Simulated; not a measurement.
Density of states of K₂NaAlH₆ (Fm-3m, a = 8.124 Å, b = 8.124 Å, c = 8.124 Å, α = 90.00°, β = 90.00°, γ = 90.00°), in states per eV and primitive cell, averaged over bins of 0.5 eV. Theory: DFT PBE, scalar-relativistic, plane waves, PAW.

Plane waves to 420 eV, a k mesh through Γ of 6×6×6 on the computed 10-atom cell and Gaussian smearing (0.02 eV); no spin polarisation.

The cell is relaxed at this level. The states (both spins) are summed by tetrahedra on a 9×9×9 mesh at the self-consistent density. Energies are bin centres; the table starts no lower than −8 eV and ends at 6 eV, or lower where the solved bands end.

The gap is 2.35 eV at this level, with the zero inside it.

```
E − E_F (eV) total H 1s Al 3p K 4s Al 3s
       -7.30   0.87  0.41   0.00  0.14   0.26
       -6.80   3.13  1.68   0.00  0.18   1.13
       -6.30   0.00  0.00   0.00  0.00   0.00
       -5.80   0.00  0.00   0.00  0.00   0.00
       -5.30   0.00  0.00   0.00  0.00   0.00
       -4.80   0.00  0.00   0.00  0.00   0.00
       -4.30   3.40  1.80   1.06  0.18   0.03
       -3.80   4.65  2.76   1.62  0.09   0.01
       -3.30   3.95  2.43   1.42  0.01   0.00
       -2.80   0.28  0.22   0.01  0.00   0.00
       -2.30   2.17  1.84   0.08  0.01   0.00
       -1.80   4.13  3.91   0.03  0.00   0.00
       -1.30   1.41  1.37   0.00  0.00   0.00
       -0.80   0.00  0.00   0.00  0.00   0.00
       -0.30   0.00  0.00   0.00  0.00   0.00
        0.20   0.00  0.00   0.00  0.00   0.00
        0.70   0.00  0.00   0.00  0.00   0.00
        1.20   0.03  0.00   0.00  0.00   0.02
        1.70   0.21  0.01   0.01  0.03   0.10
        2.20   0.50  0.03   0.02  0.12   0.20
        2.70   1.92  0.07   0.05  0.93   0.39
        3.20   1.93  0.07   0.12  0.87   0.18
        3.70   2.76  0.11   0.28  0.99   0.12
        4.20   4.18  0.40   0.56  0.67   0.12
        4.70   7.00  0.35   0.39  0.21   0.18
        5.20   5.35  0.36   0.41  0.29   0.11
        5.70   5.07  0.35   0.30  0.30   0.06
```

The columns after the total are the main Löwdin projections on the occupied valence shells of the potentials; 3 others are left out. The rest of the total lies in those, in shells that are empty in the free atom, which aren't projected, and between the atoms.

Whether K2NaAlH6 exists in this form wasn't checked.

Cost: 1 run of about 1.3 core-minutes, on Arm Neoverse V1 (shared hosts).